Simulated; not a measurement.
# HfB12: a single-point run

Wanted: field gradients for HfB12.

Method: DFT, PBE, plane-wave PAW, default files, scalar-relativistic.

## (1) Starting point

The structure is cubic, space group Fm-3m (No. 225). Conventional cell: a = 7.370 Å, b = 7.370 Å, c = 7.370 Å, α = 90.00°, β = 90.00°, γ = 90.00°. Hf (site symmetry m-3m) is surrounded by 24 B at 2.74 Å. B (site symmetry mm2) is surrounded by 5 B at 1.67 to 1.77 Å.

Coordinates:

```cif
data_structure
_symmetry_space_group_name_H-M 'P 1'
_symmetry_Int_Tables_number 1
_cell_length_a 5.2115
_cell_length_b 5.2115
_cell_length_c 5.2115
_cell_angle_alpha 60.000
_cell_angle_beta 60.000
_cell_angle_gamma 60.000
_cell_volume 100.09
loop_
_atom_site_label
_atom_site_type_symbol
_atom_site_fract_x
_atom_site_fract_y
_atom_site_fract_z
_atom_site_occupancy
Hf1 Hf 0.00000 0.00000 0.00000 1
B1 B 0.50000 0.83957 0.50000 1
B2 B 0.83957 0.50000 0.50000 1
B3 B 0.50000 0.83957 0.16043 1
B4 B 0.16043 0.50000 0.83957 1
B5 B 0.83957 0.50000 0.16043 1
B6 B 0.50000 0.50000 0.83957 1
B7 B 0.16043 0.83957 0.50000 1
B8 B 0.50000 0.16043 0.83957 1
B9 B 0.50000 0.50000 0.16043 1
B10 B 0.83957 0.16043 0.50000 1
B11 B 0.16043 0.50000 0.50000 1
B12 B 0.50000 0.16043 0.50000 1
```

## (2) Input and run

input.yaml

```yaml
crystal:
  lattice:
    - [0.0, 3.6850755331, 3.6850755331]
    - [3.6850755331, 0.0, 3.6850755331]
    - [3.6850755331, 3.6850755331, 0.0]
  atoms:
    - { symbol: Hf, position: [0.0, 0.0, 0.0] }
    - { symbol: B, position: [0.5, 0.83956958, 0.5] }
    - { symbol: B, position: [0.83956958, 0.5, 0.5] }
    - { symbol: B, position: [0.5, 0.83956958, 0.16043042] }
    - { symbol: B, position: [0.16043042, 0.5, 0.83956958] }
    - { symbol: B, position: [0.83956958, 0.5, 0.16043042] }
    - { symbol: B, position: [0.5, 0.5, 0.83956958] }
    - { symbol: B, position: [0.16043042, 0.83956958, 0.5] }
    - { symbol: B, position: [0.5, 0.16043042, 0.83956958] }
    - { symbol: B, position: [0.5, 0.5, 0.16043042] }
    - { symbol: B, position: [0.83956958, 0.16043042, 0.5] }
    - { symbol: B, position: [0.16043042, 0.5, 0.5] }
    - { symbol: B, position: [0.5, 0.16043042, 0.5] }
kpoints:
  mp_grid: { grid: [0, 8, 8] }
scf:
  occupations: { method: fermi_dirac, width: 0.05 }
  max_iter: 75
hamiltonian:
  xc: pbe
  pseudopotentials: { kind: paw }
output:
  forces: true
  stress: true
  populations: true
  efg:
    quadrupole_moments_barn: { Hf: 3.365, B: 0.04059 }
    contact_densities: true
```

Command:

```
dft run input.yaml --threads 1 --pin off --max-ram 2560MiB --backend cpu --events-out ev --progress --plain --runs-dir out
```

The log of the run:

```text
Error: invalid value for `kpoints.mp_grid.grid`: each dimension must be in 1..=255
```

It took 0.05 s on 1 thread of Arm Neoverse V1, shared host; peak memory 0.07 GiB.

## (3) Reading the log

Nothing was computed: the input was turned down at the start. It says: «invalid value for `kpoints.mp_grid.grid`: each dimension must be in 1..=255»

In the input, kpoints.mp_grid.grid is [0, 8, 8]. No mesh follows from the k-point block as it stands.

The cure: set kpoints.mp_grid.grid to [8, 8, 8].

## (4) Again, with the input mended

Other changes include scf.max_iter.

Changes to input.yaml since step 2:

```diff
@@ -20,6 +20,5 @@
 kpoints:
-  mp_grid: { grid: [0, 8, 8] }
+  mp_grid: { grid: [8, 8, 8] }
 scf:
   occupations: { method: fermi_dirac, width: 0.05 }
-  max_iter: 75
 hamiltonian:
```

Command:

```
dft run input.yaml --threads 1 --pin off --max-ram 2560MiB --backend cpu --events-out ev --progress --plain --runs-dir out
```

The main lines of its log:

```text
[...]
Basis set: ecut = 420 eV, 1917 PW (Γ), exchange–correlation on 72×72×72 points (8 copies of the dense FFT grid, shifted against one another)
[...]
k-points: 29 of 512
[...]
SCF iter   1: F=—  HF=-17594.809117 eV  |F-HF|=—  |Δ(HF+E_count)|=         —  Δρ=3.18e-3  dr2=5.33e-3  ethr=1.77e-3  ⟨swp⟩=6.0  Hψ=5461  notcnv=0  defer=48
preconditioner: auto → Resta (q_TF=auto, 2.519 Å⁻¹)  ε∞=5.8  [insulator: Δε(μ)=0.304 eV  Ē_g=12.437 eV  σ=0.050 eV  W_gap=0.81  n_scr=26 (ndim 8)  ℏωp=27.3 eV  f_vac=0.000  D(μ)=0.35/eV (n_scr^D=0)  ε∞_Penn≈5.8]
SCF iter   2: F=—  HF=-17594.810119 eV  |F-HF|=—  |Δ(HF+E_count)|=   1.00e-3  Δρ=1.81e-3  dr2=1.75e-3  ethr=8.60e-6  ⟨swp⟩=2.1  Hψ=1897  notcnv=0  defer=104
[...]
SCF iter   6: F=—  HF=-17594.810171 eV  |F-HF|=—  |Δ(HF+E_count)|=   3.51e-7  Δρ=9.22e-6  dr2=1.34e-7  ethr=1.70e-9  ⟨swp⟩=2.6  Hψ=1922  notcnv=0  defer=104
SCF iter   7: F=-17594.810171 eV  HF=-17594.810171 eV  |F-HF|=2.89e-9  |Δ(HF+E_count)|=   5.62e-8  Δρ=2.72e-6  dr2=1.22e-8  ethr=1.61e-10  ⟨swp⟩=10.1  Hψ=5471  notcnv=0
[...]
SCF converged after 7 iterations
Free energy (F): -17594.810171 eV
[...]
E sigma→0 (E₀):  -17594.808546 eV
[...]
Fermi energy:    13.194410 eV
[...]
  P = ⅓ Tr σ = 1.4727 GPa (14.727 kbar)
[...]
```

Run time: 11 s. Hardware: 1 thread of Arm Neoverse V1, shared host; peak memory 0.48 GiB.

The printed gradients, by site:

```tsv
site	atoms	first shell	V_zz (10²¹ V/m²)	η	C_Q (MHz)
Hf	1	24 B at 2.74 Å	0.00	–	0 (¹⁷⁷Hf)
B	2, 3, 4, 5, …	5 B at 1.67–1.77 Å; also 2 Hf at 2.74 Å	1.14	0.90	1.11 (¹¹B)
```

V_zz is the principal component of the electric field gradient with the largest magnitude, η = (V_xx − V_yy)/V_zz and C_Q = eQV_zz/h. Nuclear quadrupole moments: year-2017 set (Pyykkö).

## (5) What came out

```
                           quantity                      value
                          first try                    refused
                              cause         ill-defined k-mesh
                         second try    converged, 7 SCF cycles
energy (zero set by the potentials)             -17594.8102 eV
                           pressure                   1.47 GPa
                    gap on the mesh  none (metal on this mesh)
                      largest force                 0.049 eV/Å
               largest V_zz in size      1.14 × 10²¹ V/m² at B
```

**Reading.** The mended input goes through in 7 SCF cycles. The largest force in the second run is 0.049 eV/Å, so the atoms are close to their relaxed places.
